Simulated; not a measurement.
Crystal: Sb2Ru.

```
CELL_PARAMETERS angstrom
5.95140 0.00000 0.00000
0.00000 6.67430 0.00000
0.00000 0.00000 3.17900
ATOMIC_POSITIONS crystal
Sb 0.31880 0.85900 0.50000
Sb 0.68120 0.14100 0.50000
Sb 0.81880 0.64100 0.00000
Sb 0.18120 0.35900 0.00000
Ru 0.50000 0.50000 0.50000
Ru 0.00000 0.00000 0.00000
```

| Quantity | Value |
| --- | --- |
| Program | unnamed code |
| Task | relaxation of cell and atoms |
| Functional | PBE |
| Potentials or basis | built-in PAW |
| Cutoff | 420 eV (not typed: the program's choice for these potentials) |
| k mesh | 5 × 4 × 8 |
| Occupations | fermi-dirac, width 0.05 eV |
| Spin | no spin polarisation |

At the start: volume 21.05 Å³/atom.

Problem. How do energy, volume and symmetry change on relaxing?

Solution. It ends after 6 steps and the volume is 21.86 Å³/atom (+3.9 %); space group Pnnm (No. 58, to 0.05 Å).

The path:
```tsv
step	energy change (eV)	largest force (eV/Å)	volume (Å³)
1	0.0000	0.1430	126.27
2	-0.0681	0.0802	131.83
3	-0.0707	0.0146	131.21
4	-0.0708	0.0053	131.14
5	-0.0708	0.0011	131.15
6	-0.0725	0.0010	131.15
```

Final structure:
```
Sb Ru
1.0
     6.02369    0.00000    0.00000
     0.00000    6.74861    0.00000
     0.00000    0.00000    3.22613
Sb Ru
4 2
Cartesian
  1.9133 5.7886 1.6131
  4.1104 0.9600 1.6131
  4.9252 4.3343 0.0000
  1.0985 2.4143 0.0000
  3.0118 3.3743 1.6131
  0.0000 0.0000 0.0000
```

Caveat: the plane-wave basis is chosen anew once the cell has moved, so the energies of steps on either side of that aren't comparable.

Run time: the PBE cell relaxation behind this (6 atoms in its input) took 92 s on 2 threads of Arm Neoverse V1, with a peak memory of 0.56 GiB. The command was `dft run input.yaml --threads 2 --pin off --max-ram 5632MiB --backend cpu --events-out ev --progress --plain --runs-dir out`. The host was shared, so the time is rough. The program was a development build.
